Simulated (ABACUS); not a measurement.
## TiH2 under changes of volume

One of the cells (7.251 Å³/atom); the others are scaled copies at fixed shape and fractional positions:

```
Ti H
1.0
    -1.59650    1.59650    2.13350
     1.59650   -1.59650    2.13350
     1.59650    1.59650   -2.13350
Ti H
1 2
Cartesian
  0.0000 0.0000 0.0000
  1.5965 0.0000 1.0668
  0.0000 1.5965 1.0668
```

- Program: ABACUS 3.10.1
- Functional: PBE
- Potentials or basis: PseudoDojo NC SR 0.4.1 PBE standard
- Cutoff: 1143 eV
- Density cutoff: 4572 eV
- Basis: plane waves
- k mesh: 12 × 12 × 12
- Occupations: fermi-dirac, width 0.05 eV
- Spin: no spin polarisation

```csv
volume (Å³/atom),energy over the lowest point (meV/atom),pressure (GPa)
6.815,?,?
6.961,3.27,5.0
7.106,0.26,1.8
7.251,0.00,-1.0
7.396,2.22,-3.7
7.541,6.69,-6.1
7.686,13.20,-8.2
```

Problem. What does the run at 6.815 Å³/atom give?

Solution. Energy over the lowest point 9.31 meV/atom; pressure 8.5 GPa.

Worked out: A Birch-Murnaghan fit of order 3 (a polynomial in V^(-2/3)) to the other rows has its minimum at 7.19 Å³/atom with B0 = V·E''(V) = 142 GPa and B' = 3.9 at fixed shape and positions, which overstates the stiffness. It gives 9.36 meV/atom at 6.815 Å³/atom, against the run's 9.31, and -dE/dV = 8.5 GPa, against 8.5.

Energies are extrapolated to zero smearing.

Run times: 7 timed runs behind this (PBE equation of state; inputs of 3 atoms) needed 6.9 to 8.4 s of wall time each (median 7.1 s), on 4 MPI ranks of AMD EPYC 9R45 (Zen 5). Launch command: `OMP_NUM_THREADS=1 mpirun -np 4 abacus > log`. The hosts were shared, so the times are rough.
